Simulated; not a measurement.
Property card for Co3W

Computed with DFT r2SCAN, scalar-relativistic, plane waves, PAW.

Plane waves to 500 eV, a k mesh through Γ of 12×12×12 on the computed 4-atom cell and Gaussian smearing (0.10 eV); collinear spin from starting moments -0.53 -0.53 -0.53 0.2 μB.

The structure is relaxed at this level of theory with its symmetry kept. Whether it is the stable form of this composition wasn't checked.

```
CELL_PARAMETERS angstrom
3.56466 0.00000 0.00000
0.00000 3.56466 0.00000
0.00000 0.00000 3.56466
ATOMIC_POSITIONS crystal
Co 0.50000 0.50000 0.00000
Co 0.50000 0.00000 0.50000
Co 0.00000 0.50000 0.50000
W 0.00000 0.00000 0.00000
```

Q: Formation energy from the elements' standard states (uncorrected)?

A: +0.125 eV/atom.

Q: Density of states at the Fermi level?

A: 1.27 states/eV per cell.

Q: Löwdin character within 0.5 eV of the Fermi level?

A: Co 3d 67 %, W 5d 26 %.

Q: Bulk modulus?

A: 295 GPa.

Q: Its pressure derivative?

A: 4.7.

Q: Bader charges (e)?

A: Co (3 in the cell) -0.25, W (1 in the cell) 0.76.

Q: Total moment?

A: -1.03 μB per cell.

Q: Site moments (μB; atoms counted from 1 over the whole cell)?

A: Co (atom 1) -0.48, Co (atom 2) -0.48, Co (atom 3) -0.48, W (atom 4) 0.18.

The state reached may not be the lowest one. Spin-orbit coupling is left out, which matters for the bands of heavy elements.

Only this magnetic start was tried.

Time and hardware: 8 of the runs behind this took 10 s to 5.1 min of wall time each (median 1.9 min), on one thread of Intel Xeon at 2.7 GHz (where recorded). For example: r2SCAN single point (4 runs), 98 s to 2 min each; r2SCAN cell relaxation, 5.1 min. The times give a sense of scale, and aren't a controlled comparison. Some hosts were shared, and the program was a development build.
